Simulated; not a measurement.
# GaSe (R3m): phonons with PBE

Aim: the phonons of GaSe with PBE.

Everything below comes from runs of the program. Logs are shortened: lines on timing, memory, paths and dates and some standing lists are left out, and cuts for length are marked.

## Step 1: The crystal as given

The structure is trigonal, space group R3m (No. 160). Conventional cell: a = 3.774 Å, b = 3.774 Å, c = 26.114 Å, α = 90.00°, β = 90.00°, γ = 120.00°. Around Se (site symmetry 3m) lie 3 Ga at 2.47 Å. Around Se (site symmetry 3m) lie 3 Ga at 2.47 Å. Around Ga (site symmetry 3m) lie 1 Ga at 2.44 Å and 3 Se at 2.47 Å. Ga (site symmetry 3m) is surrounded by 1 Ga at 2.44 Å and 3 Se at 2.47 Å.

Measurements of this composition are mostly on another form, of space group No. 187.

## Step 2: Phonons, PBE

File input.yaml:

```yaml
crystal:
  lattice:
    - [1.8870902652, 1.0895120726, 8.7046986292]
    - [-1.8870902652, 1.0895120726, 8.7046986292]
    - [0.0, -2.1790241452, 8.7046986292]
  atoms:
    - { symbol: Se, position: [0.57597467, 0.57597467, 0.57597467] }
    - { symbol: Se, position: [0.75767237, 0.75767237, 0.75767237] }
    - { symbol: Ga, position: [0.95353952, 0.95353952, 0.95353952] }
    - { symbol: Ga, position: [0.04681344, 0.04681344, 0.04681344] }
kpoints:
  mp_grid: { grid: [8, 8, 8] }
scf:
  occupations: { method: fermi_dirac, width: 0.05 }
hamiltonian:
  xc: pbe
  pseudopotentials: { kind: all_electron, lapw: { basis_error: 0.002 } }
output: {}
phonons:
  method: fd
  supercell: [1, 1, 1]
```

Potentials or basis: all-electron LAPW, scalar-relativistic.

On the command line:

```sh
dft run input.yaml --threads 2 --pin off --max-ram 6144MiB --backend cpu --events-out ev --progress --plain --runs-dir out
```

Standard output:

```text
Warning: RAYON_NUM_THREADS=2 ignored (pool sized by the plan → 2); use --threads N
LAPW: plane waves up to 9.232 Å⁻¹, error target 2.0e-3 eV per atom; small_component_spin mean_spin; Ga in spheres of 1.181 Å, 21 of its electrons in bands, Dirac shells []; Se in spheres of 1.181 Å, 24 of its electrons in bands, Dirac shells [] (how accurate: hamiltonian.pseudopotentials.lapw.basis_error, Limitations)
Engine: dft, aarch64-unknown-linux-gnu
Pseudopotentials: kind: all_electron
Pseudopotential: Se, LAPW, valence charge 24, lapw/all_electron/scalar/gaussian/Se, Koelling and Harmon's equation, gaussian nucleus
Pseudopotential: Ga, LAPW, valence charge 21, lapw/all_electron/scalar/gaussian/Ga, Koelling and Harmon's equation, gaussian nucleus
Functional definition: PBE
  parameter kappa = 0.804
  parameter beta = 0.06672455060314922
  exchange = pbe_x(kappa = kappa, mu = beta*pi^2/3)
  correlation = pbe_c(beta = beta)
Crystal: 4 atoms, lattice volume = 107.382 Å³
Basis set: ecut = 324.7315933436859 eV, 1435 PW (Γ), FFT grids on a1−a3, a2−a3, a3, exchange–correlation at level 2
Bands: 54, of which v1, the nominal top of the filled ones, is band 45 counted from 1 (44 counted from 0)
Symmetry: 6 space group operations
k-points: 65 of 512 (time reversal used)
Non-local potential: Se, projectors of the file, none
Non-local potential: Ga, projectors of the file, none
Initial density: superposition of atomic densities (chi_scale 0.1, normalization cell, long waves 73 % of neutral atoms (reshape's long-wave potential 1.73 eV rms, cloud 2.42 Å wide))
Initial wavefunctions: plane waves of lowest kinetic energy (no species holds an atomic orbital)
Functional: x = pbe(κ = 0.804, μ = 0.2195149727645171), c = pbe(β = 0.06672455060314922)
iter 1 solved again at ethr=1.05e-3 eV; its pass at ethr=1.00e-1 eV (dr2=9.47e-1 eV) is discarded
SCF iter   1: F=—  HF=-238053.639903 eV  |F-HF|=—  |Δ(HF+E_count)|=         —  Δρ=2.61e-2  dr2=9.49e-1  ethr=1.05e-3  ⟨swp⟩=2.0  Hψ=21793  notcnv=0
preconditioner: auto → Resta (q_TF=auto, 2.649 Å⁻¹)  ε∞=3.0  [insulator: Δε(μ)=1.529 eV  Ē_g=15.519 eV  σ=0.050 eV  W_gap=1.00  n_scr=36 (ndim 8)  ℏωp=22.1 eV  f_vac=0.219  D(μ)=0.00/eV (n_scr^D=0)  ε∞_Penn≈3.0]
SCF iter   2: F=—  HF=-238053.423019 eV  |F-HF|=—  |Δ(HF+E_count)|=   2.17e-1  Δρ=1.39e-2  dr2=2.81e-1  ethr=1.05e-3  ⟨swp⟩=2.0  Hψ=10207  notcnv=0
SCF iter   3: F=—  HF=-238053.395254 eV  |F-HF|=—  |Δ(HF+E_count)|=   2.78e-2  Δρ=6.35e-3  dr2=6.42e-2  ethr=3.12e-4  ⟨swp⟩=2.4  Hψ=10233  notcnv=0
SCF iter   4: F=—  HF=-238053.376447 eV  |F-HF|=—  |Δ(HF+E_count)|=   1.88e-2  Δρ=1.90e-3  dr2=6.67e-3  ethr=7.13e-5  ⟨swp⟩=2.0  Hψ=10168  notcnv=0
SCF iter   5: F=—  HF=-238053.378505 eV  |F-HF|=—  |Δ(HF+E_count)|=         —  Δρ=6.04e-4  dr2=6.81e-4  ethr=7.41e-6  ⟨swp⟩=3.0  Hψ=9906  notcnv=0
the basis was enlarged: its passes take 212.1 KiB over the memory plan, 2 of 2 planned eigensolver slots
SCF iter   6: F=—  HF=-238053.378945 eV  |F-HF|=—  |Δ(HF+E_count)|=   4.41e-4  Δρ=3.04e-4  dr2=1.38e-4  ethr=7.57e-7  ⟨swp⟩=3.0  Hψ=10057  notcnv=0
SCF iter   7: F=—  HF=-238053.379178 eV  |F-HF|=—  |Δ(HF+E_count)|=   2.33e-4  Δρ=1.04e-4  dr2=1.52e-5  ethr=1.53e-7  ⟨swp⟩=3.0  Hψ=10137  notcnv=0
SCF iter   8: F=—  HF=-238053.379211 eV  |F-HF|=—  |Δ(HF+E_count)|=   3.28e-5  Δρ=3.37e-5  dr2=1.94e-6  ethr=1.69e-8  ⟨swp⟩=3.0  Hψ=10083  notcnv=0
[... 96 lines left out ...]
SCF iter   3: F=—  HF=-238053.378417 eV  |F-HF|=—  |Δ(HF+E_count)|=   1.10e-6  Δρ=5.86e-5  dr2=4.07e-6  ethr=2.14e-8  ⟨swp⟩=2.0  Hψ=22200  notcnv=0
iter 4 solved again at ethr=3.66e-10 eV; its pass at ethr=4.53e-9 eV (dr2=3.29e-7 eV) is discarded
SCF iter   4: F=—  HF=-238053.378418 eV  |F-HF|=—  |Δ(HF+E_count)|=   4.28e-7  Δρ=1.46e-5  dr2=3.29e-7  ethr=3.66e-10  ⟨swp⟩=2.0  Hψ=39308  notcnv=0
SCF iter   5: F=—  HF=-238053.378417 eV  |F-HF|=—  |Δ(HF+E_count)|=   1.59e-7  Δρ=6.19e-6  dr2=6.25e-8  ethr=3.66e-10  ⟨swp⟩=2.2  Hψ=22226  notcnv=0
SCF iter   6: F=—  HF=-238053.378417 eV  |F-HF|=—  |Δ(HF+E_count)|=   2.51e-8  Δρ=2.62e-6  dr2=1.18e-8  ethr=6.94e-11  ⟨swp⟩=3.0  Hψ=23026  notcnv=0
SCF iter   7: F=—  HF=-238053.378418 eV  |F-HF|=—  |Δ(HF+E_count)|=   1.01e-8  Δρ=1.05e-6  dr2=1.92e-9  ethr=1.31e-11  ⟨swp⟩=3.0  Hψ=23202  notcnv=0
SCF iter   8: F=-238053.378418 eV  HF=-238053.378418 eV  |F-HF|=2.91e-10  |Δ(HF+E_count)|=   2.88e-9  Δρ=3.10e-7  dr2=1.40e-10  ethr=6.91e-12 (applied; sched 2.14e-12)  ⟨swp⟩=3.0  Hψ=23030  notcnv=0
SCF 9 converged in 8 iterations: F = -238053.378418 eV  dr2 = 1.40e-10
WARN: phonons: 27 modes above zero would be rigid motions if what is in doubt were free, and are counted in the zero-point energy, free energy, entropy and heat capacity. With what each adds to F at 1000 K, by the weight of its row in the mesh: 2.82 cm⁻¹ (-0.000 eV; rigid weight 1.000, of which rotation 0.000), 2.82 cm⁻¹ (-0.000 eV; rigid weight 1.000, of which rotation 0.000), 4.28 cm⁻¹ (-0.000 eV; rigid weight 1.000, of which rotation 0.000), 5.58 cm⁻¹ (-0.000 eV; rigid weight 0.999, of which rotation 0.000), 5.58 cm⁻¹ (-0.000 eV; rigid weight 0.999, of which rotation 0.000), 8.24 cm⁻¹ (-0.000 eV; rigid weight 0.997, of which rotation 0.000), and 21 more (-0.002 eV together). Of the body of 4 atoms, joined to periodic images in 3 directions, a piece, atoms that hang together within van der Waals contact, lies beyond contact and within twice that of the rest or of its own images (atoms 0 and 1, taken in the periodic images in which they do not hang together, stand 4.52 Å apart and are out of reach from 8.40 Å): further apart, or in a larger box, it is out of reach and this doubt is gone. Atoms are counted from 0 in the run's list of atoms, and not in a supercell that the run derives from it; the header of the second-order force-constant file, where the run writes one, gives the list as its `site` lines. If the cell is meant as a crystal, declare phonons.rigid_motions: translations: the three translations of the whole cell alone are then left out, and nothing is said of the modes in doubt.
SCF converged after 13 iterations
Free energy (F): -238053.379216 eV
Harris-Foulkes:  -238053.379216 eV  (|F-HF|=2.04e-10)
Internal energy: -238053.379216 eV  (E = F + TS)
E sigma→0 (E₀):  -238053.379216 eV
Entropy (-TS):   -0.000000 eV (-0.000 meV/atom)
Fermi energy:    7.596164 eV
--- Per-component energies (eV) ---
  E_band       = -5015.324697
  E_kinetic    = 243271.241029
  E_xc         = -8911.152546
  E_electrostatic = -472413.467699  (all electrons and nuclei)
  E_smearing   = -0.000000  (= −TS)
  E_closure    = 0.000000  (closes the sum)
  E_atoms      = -238038.233133  (free atoms, spherical and without spin; not in F)
  Σ components = -238053.379216   (vs F -238053.379216, Δ=0.00e0)
  Basis errors (estimates in eV, not in F): energy 7.2e-4 per atom: plane waves 6.4e-4 (3.8e-4 summed), levels above the bands 9.1e-71, relativity 1.6e-7, radial functions 8.3e-5, core shells 2.3e-9; eigenvalues (radial functions only) 7.6e-7; not estimated: angular momenta, meshes, grids; target (lapw.basis_error) 2.0e-3; muffin-tin radii Ga 1.181 Å, Se 1.181 Å
--- Forces (eV/Å), atoms counted from 1 ---
  atom   1  Se     0.00000000     0.00000000    -0.27057852
  atom   2  Se     0.00000000     0.00000000     0.27783594
  atom   3  Ga     0.00000000    -0.00000000     0.06142995
  atom   4  Ga     0.00000000    -0.00000000    -0.06868673
  max |Σ_I F_I| component: 6.51e-7 eV/Å
--- Band table (eV; the first three rows and the last of 65) ---
  k-point 0: bands = ["-200.7532", "-200.7506", "-140.2372", "-140.2372", "-140.2345", "-140.2345", "-140.1846", "-140.1823", "-136.5522", "-136.5497", "-87.3024", "-87.3024", "-87.2999", "-87.2999", "-87.2541", "-87.2380", "-40.4639", "-40.4639", "-40.4612", "-40.4612", "-40.4214", "-40.4214", "-40.4189", "-40.4189", "-40.4062", "-40.4039", "-7.8961", "-7.7656", "-7.7656", "-7.7031", "-7.7031", "-7.7016", "-7.7016", "-7.5552", "-7.5476", "-7.5476", "-6.8918", "-6.6091", "0.3454", "3.3873", "5.8626", "5.8626", "5.9722", "5.9722", "5.9966", "8.8128", "9.4336", "11.2241", "11.2241", "12.6192", "12.6192", "13.5557", "13.8008", "15.9059"]
  k-point 1: bands = ["-200.7532", "-200.7506", "-140.2372", "-140.2372", "-140.2345", "-140.2345", "-140.1846", "-140.1823", "-136.5522", "-136.5497", "-87.3024", "-87.3024", "-87.2999", "-87.2999", "-87.2541", "-87.2380", "-40.4639", "-40.4638", "-40.4612", "-40.4611", "-40.4214", "-40.4214", "-40.4189", "-40.4189", "-40.4062", "-40.4038", "-7.8982", "-7.8048", "-7.7639", "-7.7494", "-7.7054", "-7.6986", "-7.6956", "-7.5802", "-7.5487", "-7.5009", "-6.7114", "-6.4516", "0.4298", "3.2473", "4.7212", "5.1332", "5.6110", "5.7476", "6.2389", "9.5417", "10.0099", "10.8566", "11.5054", "12.2547", "13.0790", "13.5728", "13.8355", "15.6207"]
  k-point 2: bands = ["-200.7532", "-200.7506", "-140.2372", "-140.2372", "-140.2345", "-140.2345", "-140.1846", "-140.1823", "-136.5522", "-136.5497", "-87.3024", "-87.3024", "-87.3000", "-87.2999", "-87.2541", "-87.2380", "-40.4639", "-40.4636", "-40.4612", "-40.4608", "-40.4215", "-40.4214", "-40.4190", "-40.4189", "-40.4060", "-40.4037", "-7.9216", "-7.8496", "-7.8255", "-7.7619", "-7.7124", "-7.6862", "-7.6802", "-7.5908", "-7.5513", "-7.4621", "-6.2615", "-6.0467", "0.4937", "2.3638", "3.4003", "4.5971", "5.1068", "5.2858", "6.2017", "9.1669", "9.6315", "11.5493", "11.8901", "11.9148", "13.5923", "13.9794", "14.5556", "15.2395"]
  k-point 64: bands = ["-200.7532", "-200.7506", "-140.2372", "-140.2372", "-140.2345", "-140.2345", "-140.1846", "-140.1823", "-136.5522", "-136.5497", "-87.3024", "-87.3024", "-87.2999", "-87.2999", "-87.2541", "-87.2380", "-40.4639", "-40.4639", "-40.4612", "-40.4612", "-40.4214", "-40.4214", "-40.4189", "-40.4189", "-40.4062", "-40.4039", "-7.8959", "-7.7656", "-7.7656", "-7.7031", "-7.7031", "-7.7016", "-7.7016", "-7.5577", "-7.5476", "-7.5476", "-6.8470", "-6.6573", "0.4842", "2.9191", "5.8404", "5.8404", "5.9963", "5.9963", "6.8843", "8.2313", "9.4259", "11.2064", "11.2064", "12.6468", "12.6468", "12.9991", "14.9453", "15.3959"]
--- Phonons: 8 displaced members + reference (amplitude 0.01 Å, Σ member SCF iterations 62) ---
  symmetry images taken by strict's conditions (phonons.symmetry_images: auto; settled by no image being taken that strict refuses)
  ASR residual: 3.584e-4 → 0.000e0 eV/Å²; symmetrization residual: 3.047e-4 eV/Å²
  largest component of a force at the reference: 2.8e-1 eV/Å
  ASR residual per site (eV/Å²): 2.35e-4 3.58e-4 1.27e-4 2.03e-4
  Γ frequencies (cm⁻¹): 0.00 0.00 0.00 53.46 53.46 127.64 205.82 205.82 211.70 211.70 235.46 304.93
  density of states and harmonic sums: on the 19×19×19 q-mesh, interpolated from the force constants of a 1×1×1 supercell (no non-analytic term)
  largest difference from the sums on the solved wave vectors: F 4.44e-1 eV, S 7.02e-4 and C_V 2.58e-4 eV/K
  zero-point energy: 0.118069 eV/cell   skipped modes (ω ≤ 0): 3   rigid motions above zero, counted: 27   left out of the sums: 3.64e-5 of the cell's modes: C_V's classical limit lies that fraction below 3 k_B per atom; for a crystal, a wire or a layer, F and S can be off by more, and a phonons.interpolated_qmesh denser along its periods is the remedy for the sampling
```

It took 33 min on 2 threads of Arm Neoverse V1, shared host; peak memory 1.4 GiB.

What came out:

```yaml
Free_energy: -238053.3792 eV
Largest_force: 0.278 eV/Å
Band_gap_on_the_k_mesh: 1.35 eV, direct
Highest_phonon_frequency_at_Γ_LO-TO_splitting_left_out: 305 cm⁻¹
```

Forces on the atoms (eV/Å):
```
Se   0.000  0.000 -0.271
Se   0.000  0.000  0.278
Ga   0.000  0.000  0.061
Ga   0.000  0.000 -0.069
```

Phonon frequencies in cm⁻¹ (negative: imaginary):
```
              q point                              frequencies
(0.000, 0.000, 0.000)  0 0 0 53 53 128 206 206 212 212 235 305
```

A k mesh can miss the band edges.
